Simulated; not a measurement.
The cell is COD entry 1530902, as deposited and not checked against the literature; nothing was relaxed.

Below is the log of a run of the program.

```
Zr: projections on atomic orbitals take those of the free atom 1s2 2s2 2p6 3s2 3p6 3d10 4s2 4p6 4d2 5s2, of charge +0.00 (hamiltonian.pseudopotentials.projection_atoms)
Cl: projections on atomic orbitals take those of the free atom 1s2 2s2 2p6 3s2 3p5, of charge +0.00 (hamiltonian.pseudopotentials.projection_atoms)
LAPW: plane waves up to 7.686 Å⁻¹, error target 1.0e-3 eV per atom; small_component_spin mean_spin; Cl in spheres of 1.200 Å, 15 of its electrons in bands, Dirac shells []; Zr in spheres of 1.384 Å, 28 of its electrons in bands, Dirac shells []
Engine: dft
Pseudopotentials: kind: all_electron
Pseudopotential: Zr, LAPW, valence charge 28, Koelling and Harmon's equation, gaussian nucleus
Pseudopotential: Cl, LAPW, valence charge 15, Koelling and Harmon's equation, gaussian nucleus
Functional definition: PBE
  parameter kappa = 0.804
  parameter beta = 0.06672455060314922
  exchange = pbe_x(kappa = kappa, mu = beta*pi^2/3)
  correlation = pbe_c(beta = beta)
Crystal: 3 atoms, lattice volume = 63.990 Å³
Basis set: ecut = 225.0474014232414 eV, 465 PW (Γ), FFT grids on a1−a3, a2−a3, a3, exchange–correlation at level 2
Bands: 35, of which v1, the nominal top of the filled ones, is band 29 counted from 1 (28 counted from 0)
Symmetry: 6 space group operations
Space group: R3m (ITA 160), of the structure as read, at distance tolerance 4.0e-5 Å
k-points: 85 of 729 (time reversal used)
Non-local potential: Zr, projectors of the file, none
Non-local potential: Cl, projectors of the file, none
Initial density: superposition of atomic densities (chi_scale 0.1, normalization cell, long waves kept (reshape's long-wave potential 0.60 eV rms))
Initial wavefunctions: plane waves of lowest kinetic energy (no species holds an atomic orbital)
Functional: x = pbe(κ = 0.804, μ = 0.2195149727645171), c = pbe(β = 0.06672455060314922)
iter 1 solved again at ethr=2.64e-3 eV; its pass at ethr=1.00e-1 eV (dr2=1.53e0 eV) is discarded
SCF iter   1: F=—  HF=-123048.555930 eV  |F-HF|=—  |Δ(HF+E_count)|=         —  Δρ=2.65e-2  dr2=1.53e0  ethr=2.64e-3  ⟨swp⟩=2.0  Hψ=19237  notcnv=0
preconditioner: auto → Resta (q_TF=auto, 2.684 Å⁻¹)  ε∞=4.1  [insulator: Δε(μ)=1.030 eV  Ē_g=11.217 eV  σ=0.010 eV  W_gap=1.00  n_scr=22 (ndim 8)  ℏωp=19.7 eV  f_vac=0.139  D(μ)=0.00/eV (n_scr^D=0)  ε∞_Penn≈4.1]
SCF iter   2: F=—  HF=-123048.233756 eV  |F-HF|=—  |Δ(HF+E_count)|=   3.22e-1  Δρ=1.35e-2  dr2=3.24e-1  ethr=2.64e-3  ⟨swp⟩=3.0  Hψ=9311  notcnv=0
iter 3 solved again at ethr=4.49e-5 eV; its pass at ethr=5.59e-4 eV (dr2=2.61e-2 eV) is discarded
SCF iter   3: F=—  HF=-123048.165904 eV  |F-HF|=—  |Δ(HF+E_count)|=   6.79e-2  Δρ=4.06e-3  dr2=2.60e-2  ethr=4.49e-5  ⟨swp⟩=2.0  Hψ=15945  notcnv=0
SCF iter   4: F=—  HF=-123048.168135 eV  |F-HF|=—  |Δ(HF+E_count)|=         —  Δρ=1.90e-3  dr2=3.97e-3  ethr=4.49e-5  ⟨swp⟩=3.0  Hψ=9857  notcnv=0
the basis was enlarged: its passes take 573.9 KiB over the memory plan, 1 of 1 planned eigensolver slots
SCF iter   5: F=—  HF=-123048.168384 eV  |F-HF|=—  |Δ(HF+E_count)|=   2.49e-4  Δρ=5.74e-4  dr2=3.10e-4  ethr=6.85e-6  ⟨swp⟩=2.5  Hψ=9392  notcnv=0
SCF iter   6: F=—  HF=-123048.168850 eV  |F-HF|=—  |Δ(HF+E_count)|=   4.67e-4  Δρ=1.83e-4  dr2=3.83e-5  ethr=5.35e-7  ⟨swp⟩=3.0  Hψ=9577  notcnv=0
SCF iter   7: F=—  HF=-123048.168934 eV  |F-HF|=—  |Δ(HF+E_count)|=   8.37e-5  Δρ=7.03e-5  dr2=7.42e-6  ethr=6.60e-8  ⟨swp⟩=3.0  Hψ=9518  notcnv=0
SCF iter   8: F=—  HF=-123048.168946 eV  |F-HF|=—  |Δ(HF+E_count)|=   1.14e-5  Δρ=2.42e-5  dr2=5.40e-7  ethr=1.28e-8  ⟨swp⟩=3.0  Hψ=9527  notcnv=0
SCF iter   9: F=-123048.168947 eV  HF=-123048.168947 eV  |F-HF|=7.37e-8  |Δ(HF+E_count)|=   1.59e-6  Δρ=5.84e-6  dr2=4.27e-8  ethr=9.31e-10  ⟨swp⟩=3.0  Hψ=9453  notcnv=0
SCF 1 converged in 9 iterations: F = -123048.168947 eV  dr2 = 4.27e-8
NSCF: frozen V_eff on 65 k-points
SCF converged after 9 iterations
Free energy (F): -123048.168947 eV
Harris-Foulkes:  -123048.168947 eV  (|F-HF|=7.37e-8)
Internal energy: -123048.168947 eV  (E = F + TS)
E sigma→0 (E₀):  -123048.168947 eV
Fermi energy:    11.118495 eV
--- Per-component energies (eV) ---
  E_band       = -6592.091099
  E_kinetic    = 126402.857621
  E_xc         = -4647.838206
  E_electrostatic = -244803.188362  (all electrons and nuclei)
  E_smearing   = -0.000000  (= −TS)
  E_closure    = 0.000000  (closes the sum)
  E_atoms      = -123032.264636  (free atoms, spherical and without spin; not in F)
  Σ components = -123048.168947   (vs F -123048.168947, Δ=0.00e0)
  Basis errors (estimates in eV, not in F): energy 4.4e-4 per atom: plane waves 3.9e-4 (2.3e-4 summed), levels above the bands 3.1e-261, relativity 6.9e-8, radial functions 4.8e-5, core shells 9.2e-7; eigenvalues (radial functions only) 1.8e-6; not estimated: angular momenta, meshes, grids; target (lapw.basis_error) 1.0e-3; muffin-tin radii Cl 1.200 Å, Zr 1.384 Å
--- Forces (eV/Å), atoms counted from 1 ---
  atom   1  Zr     0.00000000     0.00000000    -0.05550987
  atom   2  Cl     0.00000000     0.00000000    -0.10780465
  atom   3  Cl     0.00000000    -0.00000000     0.16332025
  max |Σ_I F_I| component: 5.74e-6 eV/Å
--- Stress (GPa, compression-positive) ---
        2.595034       0.000000       0.000000
        0.000000       2.595034      -0.000000
        0.000000      -0.000000       3.334552
  P = ⅓ Tr σ = 2.8415 GPa (28.415 kbar)
--- Band table (eV; the first three rows and the last of 85) ---
  k-point 0: bands = ["-301.7123", "-301.7080", "-301.7080", "-237.5155", "-237.5031", "-176.4299", "-176.4259", "-176.4259", "-176.4184", "-176.4132", "-176.4132", "-158.8774", "-158.8774", "-158.8584", "-158.8584", "-158.8497", "-38.8528", "-17.1594", "-16.6504", "-16.6504", "-7.2999", "-6.4591", "3.0313", "6.0996", "6.0996", "6.2113", "6.2959", "6.2959", "9.9660", "11.9292", "11.9292", "12.7102", "12.7102", "13.0564", "16.0469"]
  k-point 1: bands = ["-301.7123", "-301.7080", "-301.7080", "-237.5155", "-237.5031", "-176.4299", "-176.4259", "-176.4259", "-176.4184", "-176.4132", "-176.4132", "-158.8774", "-158.8774", "-158.8584", "-158.8584", "-158.8497", "-38.8467", "-17.1415", "-16.7182", "-16.6643", "-7.1966", "-6.4482", "3.1892", "5.6602", "5.8510", "6.1083", "6.1591", "6.2633", "10.0198", "11.7231", "12.0747", "12.7281", "12.8926", "13.6793", "16.6821"]
  k-point 2: bands = ["-301.7123", "-301.7080", "-301.7080", "-237.5155", "-237.5031", "-176.4299", "-176.4259", "-176.4259", "-176.4184", "-176.4132", "-176.4132", "-158.8774", "-158.8774", "-158.8584", "-158.8584", "-158.8497", "-38.8310", "-17.0958", "-16.8854", "-16.6993", "-6.9296", "-6.4193", "3.5555", "4.7741", "5.1514", "5.8145", "6.0571", "6.1491", "9.9022", "11.7723", "12.5481", "12.8984", "13.2726", "14.8922", "17.6681"]
  k-point 84: bands = ["-301.7123", "-301.7080", "-301.7080", "-237.5155", "-237.5031", "-176.4299", "-176.4259", "-176.4259", "-176.4184", "-176.4132", "-176.4132", "-158.8774", "-158.8774", "-158.8584", "-158.8584", "-158.8497", "-38.8467", "-17.1421", "-16.7182", "-16.6643", "-7.0242", "-6.6511", "3.9860", "4.8255", "5.6195", "6.0533", "6.1542", "6.2206", "10.2599", "11.9031", "12.0158", "12.6383", "12.9344", "14.1637", "16.4560"]
--- Löwdin populations: 3 sites ---
  site symbol       q [e]
     0     Zr     39.5968
     1     Cl     17.1256
     2     Cl     17.1217
  spilling = 0.002107 (of n_electrons = 74.000000)
```

The cell and starting positions:

```
CELL_PARAMETERS angstrom
1.69100 0.97630 6.46000
-1.69100 0.97630 6.46000
0.00000 -1.95260 6.46000
ATOMIC_POSITIONS crystal
Zr 0.00000 0.00000 0.00000
Cl 0.57900 0.57900 0.57900
Cl 0.75400 0.75400 0.75400
```

Parts of the input that the log doesn't repeat:

```yaml
  band_path:
    path:
      - [0.0, 0.0, 0.0]
      - [0.5, 0.5, 0.5]
      - [0.8181064894, 0.1818935106, 0.5]
      - [0.5, -0.1818935106, 0.1818935106]
      - [0.5, 0.0, 0.0]
      - [0.0, 0.0, 0.0]
      - [0.3409467553, -0.3409467553, 0.0]
      - [0.6590532447, 0.0, 0.3409467553]
      - [0.5, 0.0, 0.5]
    npoints: 8
output:
  forces: true
  stress: true
  eigenvalues: true
  populations: true
  dos: { projected: true, de: 0.2, e_range: [-14, 8] }
```

**Question.** Write the input that produced this log.

**Answer.** 
```yaml
crystal:
  lattice:
    - [1.6910004513, 0.9762995657, 6.46]
    - [-1.6910004513, 0.9762995657, 6.46]
    - [0.0, -1.9525991315, 6.46]
  atoms:
    - { symbol: Zr, position: [0.0, 0.0, 0.0] }
    - { symbol: Cl, position: [0.579, 0.579, 0.579] }
    - { symbol: Cl, position: [0.754, 0.754, 0.754] }
kpoints:
  mp_grid: { grid: [9, 9, 9] }
  band_path:
    path:
      - [0.0, 0.0, 0.0]
      - [0.5, 0.5, 0.5]
      - [0.8181064894, 0.1818935106, 0.5]
      - [0.5, -0.1818935106, 0.1818935106]
      - [0.5, 0.0, 0.0]
      - [0.0, 0.0, 0.0]
      - [0.3409467553, -0.3409467553, 0.0]
      - [0.6590532447, 0.0, 0.3409467553]
      - [0.5, 0.0, 0.5]
    npoints: 8
scf:
  occupations: { method: fermi_dirac, width: 0.01 }
hamiltonian:
  xc: pbe
  pseudopotentials: { kind: all_electron, lapw: { basis_error: 0.001 } }
output:
  forces: true
  stress: true
  eigenvalues: true
  populations: true
  dos: { projected: true, de: 0.2, e_range: [-14, 8] }
```
This is the input that was run; digits and keys that the log doesn't show could differ in an equivalent one.

The run behind this (3 atoms in its input) took 2.3 min of wall time on one thread (processor not recorded). The program was a development build.
